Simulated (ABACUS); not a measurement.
The system is Zr.

```
Zr
1.0
     3.23200    0.00000    0.00000
    -1.61600    2.79899    0.00000
     0.00000    0.00000    5.14700
Zr
2
Direct
  0.66667 0.33333 0.75000
  0.33333 0.66667 0.25000
```

- Program: ABACUS 3.10.1
- Task: relaxation of cell and atoms
- Functional: HLE16
- Potentials or basis: PseudoDojo NC SR 0.5 PBE stringent
- Cutoff: 898 eV
- Density cutoff: 3592 eV
- Basis: plane waves
- k mesh: 7 × 7 × 4
- Occupations: fermi-dirac, width 0.05 eV
- Spin: no spin polarisation

At the start: pressure -20.0 GPa; volume 23.28 Å³/atom.

Task: Where does the relaxation end?

Result: Over 36 steps the energy falls by 399.2 meV/atom and the volume is 17.78 Å³/atom (-23.6 %); space group P6_3/mmc (No. 194, to 0.05 Å).

The path:
```csv
step,energy change (eV),largest force (eV/Å),pressure (GPa),volume (Å³)
1,0.0000,0.0000,-20.02,46.56
2,-0.2340,0.0000,-17.70,44.57
3,-0.5588,0.0000,-12.24,41.12
4,-0.7600,0.0000,-3.05,37.06
5,-0.6854,0.0000,10.73,33.24
6,-0.6952,0.0000,10.06,33.38
7,-0.7127,0.0000,8.78,33.65
8,-0.7341,0.0000,7.01,34.04
9,-0.7550,0.0000,4.93,34.54
10,-0.7711,0.0000,2.69,35.10
11,-0.7798,0.0000,0.47,35.71
12,-0.7803,0.0000,-1.52,36.29
13,-0.7804,0.0000,-1.51,36.29
14,-0.7805,0.0000,-1.47,36.27
15,-0.7807,0.0000,-1.42,36.26
16,-0.7810,0.0000,-1.36,36.23
17,-0.7813,0.0000,-1.29,36.21
18,-0.7817,0.0000,-1.19,36.17
19,-0.7821,0.0000,-1.09,36.14
20,-0.7826,0.0000,-0.96,36.09
21,-0.7832,0.0000,-0.81,36.04
22,-0.7838,0.0000,-0.62,35.97
23,-0.7844,0.0000,-0.40,35.90
24,-0.7850,0.0000,-0.16,35.82
25,-0.7857,0.0000,0.10,35.73
26,-0.7863,0.0000,0.34,35.65
27,-0.7869,0.0000,0.55,35.58
28,-0.7876,0.0000,0.67,35.54
29,-0.7885,0.0000,0.68,35.52
30,-0.7897,0.0000,0.56,35.54
31,-0.7911,0.0000,0.29,35.60
32,-0.7927,0.0000,-0.08,35.68
33,-0.7944,0.0000,-0.42,35.76
34,-0.7960,0.0000,-0.60,35.78
35,-0.7977,0.0000,-0.50,35.72
36,-0.7985,0.0000,-0.06,35.56
```

Final structure:
```xyz
2
Lattice="2.8432 0.0000 0.0000 -1.4216 2.4623 0.0000 0.0000 0.0000 5.0799" Properties=species:S:1:pos:R:3 pbc="T T T"
Zr    1.4216    0.8208    3.8099
Zr    0.0000    1.6415    1.2700
```

Caveat: the volume moved by over 15 %; the potentials were made for a functional far from this one; the potentials were made for another functional, which shifts forces and pressure; the volume moved by -24 % from the deposited cell, more than functionals usually miss.

The HLE16 cell relaxation behind this (2 atoms in its input) took 1.8 min of wall time on 4 MPI ranks of AMD EPYC 9R14 (Zen 4). The host was shared with other jobs, which can slow a run.
